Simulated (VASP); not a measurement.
# YP: equation of state with PBE

Crystal: YP.

```
CELL_PARAMETERS angstrom
0.00000 2.82600 2.82600
2.82600 0.00000 2.82600
2.82600 2.82600 0.00000
ATOMIC_POSITIONS crystal
Y 0.50000 0.50000 0.50000
P 0.00000 0.00000 0.00000
```

* Program: VASP 6.6.1
* Task: equation of state
* Functional: PBE
* Potentials or basis: VASP PAW PBE potentials, release 64 (Y_sv, P)
* Cutoff: 520 eV
* k mesh: 8 × 8 × 8
* Occupations: fermi-dirac, width 0.05 eV
* Spin: no spin polarisation
* Further INCAR settings: ALGO = Normal; EDIFF = 1e-07; NBANDS = 15

```json
{
  "Equilibrium volume": "22.76 Å³/atom",
  "Bulk modulus": "85 GPa",
  "Pressure derivative of the bulk modulus": "4.1"
}
```

Energy against volume, from the lowest point:
| volume (Å³/atom) | energy (meV/atom) |
| --- | --- |
| 21.215 | 31.13 |
| 21.666 | 14.85 |
| 22.118 | 4.67 |
| 22.569 | 0.00 |
| 23.021 | 0.30 |
| 23.472 | 5.11 |
| 23.923 | 13.99 |

All runs of the series together: 120 s on 1 thread of Intel(R) Xeon(R) Platinum 8559C (Emerald Rapids), on a shared host.

PBE usually gives volumes a little too large and moduli too small. Zero-point motion and thermal expansion aren't in these numbers.
